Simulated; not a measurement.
**Relaxing In$_{15}$BiO$_{24}$**

The calculation used DFT PBE, scalar-relativistic, plane waves, PAW. (420 eV cutoff, 2×2×2 k-mesh, shifted by half a step, Gaussian smearing of 0.01 eV, collinear spin)

What was changed: Bi on a In site (Wyckoff letter c), charge +1, atoms relaxed at the host's cell.

Spin-orbit coupling is left out, which matters for the bands and energies of heavy elements.

In a supercell of 40 atoms the defect feels its periodic images.

Command:

```bash
dft run input.yaml --threads 4 --pin off --max-ram 10240MiB --backend cpu --events-out ev --progress --plain --runs-dir out
```

Input:

```yaml
crystal:
  lattice:
    - [-5.5752353406, -3.2188636247, 4.9190313798]
    - [5.5752353406, -3.2188636247, 4.9190313798]
    - [0.0, 6.4377272494, 4.9190313798]
  atoms:
    - { symbol: Bi, position: [0.6349453065, 0.6362471506, 0.6358859573], spin: 0.143 }
    - { symbol: In, position: [0.1420091513, 0.1425680194, 0.641369155] }
    - { symbol: In, position: [0.1423284069, 0.6412646997, 0.142334036] }
    - { symbol: In, position: [0.6410167003, 0.1422733783, 0.1426578612] }
    - { symbol: In, position: [0.8582952383, 0.8585475761, 0.8586448622] }
    - { symbol: In, position: [0.3530649054, 0.3539249151, 0.8599230408] }
    - { symbol: In, position: [0.3536662832, 0.8598387627, 0.3533806015] }
    - { symbol: In, position: [0.8596043456, 0.3532927585, 0.3540040044] }
    - { symbol: In, position: [0.3569018484, 0.3571553901, 0.3572415567] }
    - { symbol: In, position: [0.860159318, 0.8593206664, 0.3521014152] }
    - { symbol: In, position: [0.8590720169, 0.3520398208, 0.8605076641] }
    - { symbol: In, position: [0.3517872099, 0.8604043382, 0.8593937388] }
    - { symbol: In, position: [0.1429680813, 0.1432032911, 0.1432779703] }
    - { symbol: In, position: [0.6440623619, 0.642361748, 0.1407975204] }
    - { symbol: In, position: [0.6421252832, 0.1407111016, 0.6443954062] }
    - { symbol: In, position: [0.1404627193, 0.6443156343, 0.6424428676] }
    - { symbol: O, position: [0.6019007939, 0.2517678235, 0.4003427378] }
    - { symbol: O, position: [0.100637866, 0.7491163826, 0.3960845186] }
    - { symbol: O, position: [0.1026221013, 0.2480239188, 0.8987710596] }
    - { symbol: O, position: [0.5981377748, 0.7555686541, 0.901465295], spin: 0.143 }
    - { symbol: O, position: [0.2515121411, 0.4002635547, 0.6022297049] }
    - { symbol: O, position: [0.7565162694, 0.9046640161, 0.5994323975], spin: 0.143 }
    - { symbol: O, position: [0.7488890731, 0.3960074818, 0.1009926973] }
    - { symbol: O, position: [0.247782498, 0.8986835186, 0.1029471936] }
    - { symbol: O, position: [0.4000241684, 0.6021501268, 0.251865353] }
    - { symbol: O, position: [0.8984557562, 0.1028666199, 0.2481053499] }
    - { symbol: O, position: [0.9027816747, 0.5967883529, 0.7561629534], spin: 0.143 }
    - { symbol: O, position: [0.3957573064, 0.1008988575, 0.7492090828] }
    - { symbol: O, position: [0.3790918476, 0.7646878927, 0.6005510102], spin: 0.143 }
    - { symbol: O, position: [0.8983594619, 0.2528474228, 0.6019426251] }
    - { symbol: O, position: [0.9003284432, 0.7519224276, 0.0990616605] }
    - { symbol: O, position: [0.3971739826, 0.2479621541, 0.1039119286] }
    - { symbol: O, position: [0.5996036361, 0.3784140642, 0.7627275548], spin: 0.143 }
    - { symbol: O, position: [0.0987174033, 0.9005596392, 0.7520176745] }
    - { symbol: O, position: [0.1035700224, 0.3974233586, 0.2480385919] }
    - { symbol: O, position: [0.6016106097, 0.8985990988, 0.2529332217] }
    - { symbol: O, position: [0.7618335419, 0.6011778598, 0.3829521044], spin: 0.143 }
    - { symbol: O, position: [0.2477010098, 0.1038125459, 0.3975136651] }
    - { symbol: O, position: [0.2525969409, 0.6018582698, 0.8986807357] }
    - { symbol: O, position: [0.7516858237, 0.09897223, 0.9006649686] }
  host:
    lattice:
      - [2.7876176703, 1.6094318124, 4.9190313798]
      - [-2.7876176703, 1.6094318124, 4.9190313798]
      - [0.0, -3.2188636247, 4.9190313798]
    atoms:
      - { symbol: In, position: [0.6427970986, 0.6427970986, 0.6427970986] }
      - { symbol: In, position: [0.8572029014, 0.8572029014, 0.8572029014] }
      - { symbol: In, position: [0.3572029014, 0.3572029014, 0.3572029014] }
      - { symbol: In, position: [0.1427970986, 0.1427970986, 0.1427970986] }
      - { symbol: O, position: [0.0465672018, 0.75, 0.4534327982] }
      - { symbol: O, position: [0.75, 0.4534327982, 0.0465672018] }
      - { symbol: O, position: [0.4534327982, 0.0465672018, 0.75] }
      - { symbol: O, position: [0.9534327982, 0.25, 0.5465672018] }
      - { symbol: O, position: [0.5465672018, 0.9534327982, 0.25] }
      - { symbol: O, position: [0.25, 0.5465672018, 0.9534327982] }
total_charge: 1
basis:
  ecutwfc: 420
  xc_grid: 2
kpoints:
  mp_grid: { grid: [2, 2, 2], shift: [0.5, 0.5, 0.5] }
hamiltonian:
  xc: pbe
scf:
  occupations: { method: gaussian, width: 0.01 }
output:
  forces: true
  stress: false
  eigenvalues: true
  populations: true
  charged_corrections:
    defect_position: [0.6427971, 0.6427971, 0.6427971]
    epsilon: [[12.9761, 0.0, 0.0], [0.0, 12.9761, 0.0], [0.0, 0.0, 16.5193]]
  write_density: true
  write_potential: true
  elf: true
  volumetric_format: npy
magnetization:
  spin_polarized: true
relax:
  adjacent_minimum: "off"
  f_tol: 0.025
  max_steps: 45
```

F is the free energy.

Steps:

```csv
step,F − F(1) (eV),largest force component (eV/Å)
1,0.0000,1.056
2,-0.3135,0.289
3,-0.3397,0.070
4,-0.3447,0.010
```

Relaxed structure:

```yaml
crystal:
  lattice:
    - [-5.57524, -3.21886, 4.91903]
    - [5.57524, -3.21886, 4.91903]
    - [0.00000, 6.43773, 4.91903]
  atoms:
    - { symbol: Bi, position: [0.64155, 0.64187, 0.64199] }
    - { symbol: In, position: [0.14208, 0.14332, 0.63984] }
    - { symbol: In, position: [0.14301, 0.63975, 0.14251] }
    - { symbol: In, position: [0.63943, 0.14242, 0.14345] }
    - { symbol: In, position: [0.86199, 0.86233, 0.86245] }
    - { symbol: In, position: [0.35127, 0.35520, 0.85917] }
    - { symbol: In, position: [0.35488, 0.85907, 0.35171] }
    - { symbol: In, position: [0.85877, 0.35159, 0.35531] }
    - { symbol: In, position: [0.35696, 0.35728, 0.35737] }
    - { symbol: In, position: [0.86159, 0.86024, 0.35112] }
    - { symbol: In, position: [0.85992, 0.35100, 0.86202] }
    - { symbol: In, position: [0.35067, 0.86189, 0.86033] }
    - { symbol: In, position: [0.14341, 0.14370, 0.14381] }
    - { symbol: In, position: [0.64240, 0.64164, 0.14051] }
    - { symbol: In, position: [0.64130, 0.14039, 0.64283] }
    - { symbol: In, position: [0.14005, 0.64271, 0.64173] }
    - { symbol: O, position: [0.60176, 0.25058, 0.40014] }
    - { symbol: O, position: [0.10178, 0.74910, 0.39757] }
    - { symbol: O, position: [0.10213, 0.24623, 0.89801] }
    - { symbol: O, position: [0.59998, 0.75523, 0.89678] }
    - { symbol: O, position: [0.25025, 0.40002, 0.60217] }
    - { symbol: O, position: [0.75491, 0.89667, 0.60043] }
    - { symbol: O, position: [0.74880, 0.39747, 0.10222] }
    - { symbol: O, position: [0.24591, 0.89789, 0.10255] }
    - { symbol: O, position: [0.39973, 0.60208, 0.25070] }
    - { symbol: O, position: [0.89761, 0.10245, 0.24635] }
    - { symbol: O, position: [0.89633, 0.60031, 0.75535] }
    - { symbol: O, position: [0.39714, 0.10209, 0.74921] }
    - { symbol: O, position: [0.39222, 0.75846, 0.60066] }
    - { symbol: O, position: [0.89614, 0.25013, 0.60305] }
    - { symbol: O, position: [0.89798, 0.74805, 0.10143] }
    - { symbol: O, position: [0.39694, 0.24965, 0.10242] }
    - { symbol: O, position: [0.60022, 0.39255, 0.75858] }
    - { symbol: O, position: [0.10097, 0.89831, 0.74815] }
    - { symbol: O, position: [0.10200, 0.39726, 0.24975] }
    - { symbol: O, position: [0.60263, 0.89646, 0.25026] }
    - { symbol: O, position: [0.75818, 0.60055, 0.39268] }
    - { symbol: O, position: [0.24933, 0.10231, 0.39735] }
    - { symbol: O, position: [0.24980, 0.60294, 0.89656] }
    - { symbol: O, position: [0.74772, 0.10132, 0.89844] }
```

The run converged. The run took 2.4 min on 4 threads of Intel(R) Xeon(R) Platinum 8488C (Sapphire Rapids), with other jobs on the host, peak memory 2.7 GiB.